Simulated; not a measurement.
The calculation used an electronic-structure code, DFT PBE, scalar-relativistic, plane waves, PAW, and for the lanthanide a 4f-in-core norm-conserving potential. All cells share a 770 eV cutoff and Γ-centred k meshes spaced at most about 0.3 Å⁻¹ (about 0.25 or finer for metals, 2π included). No spin polarisation.

All energies are static (0 K, no zero-point motion).

Problem. Order these relaxed structures of ErZn by energy, lowest first, with the energy over the lowest of them.
A. Space group Pm-3m (No. 221), cubic, a = 3.526 Å. Er is surrounded by 8 Zn at 3.05 Å and 6 Er at 3.53 Å; Zn has 8 Er at 3.05 Å and 6 Zn at 3.53 Å.
B. Space group P-6m2 (No. 187), hexagonal, a = 3.473 Å, c = 4.566 Å. Around Er lie 6 Zn at 3.04 Å and 6 Er at 3.47 Å; around Zn lie 6 Er at 3.04 Å and 6 Zn at 3.47 Å.
C. Space group Fm-3m (No. 225), cubic, a = 5.849 Å. Er is surrounded by 6 Zn at 2.92 Å and 12 Er at 4.14 Å; around Zn lie 6 Er at 2.92 Å.

Solution. A (0 meV/atom), B (303 meV/atom), C (313 meV/atom). Forms: A caesium chloride type, Pm-3m; B P-6m2; C rock salt type, Fm-3m. Counting all near atoms (those within 1.25 times the shortest distance at each site; a plus sign parts nearer from farther groups): A has Er 8+6, Zn 8+6; B has Er 6+6, Zn 6+6; C has Er 6, Zn 6. Origin: A, reached from a Materials Project cell, among other starts; B and C, invented.

For metals, differences of a few meV/atom aren't resolved. Cells relaxed within their symmetry can be saddle points. Some structure types and database cells were kept out of the candidates from the start, so a known form may be missing.

The lanthanide is trivalent by construction, without f bands, f moments or other valences.
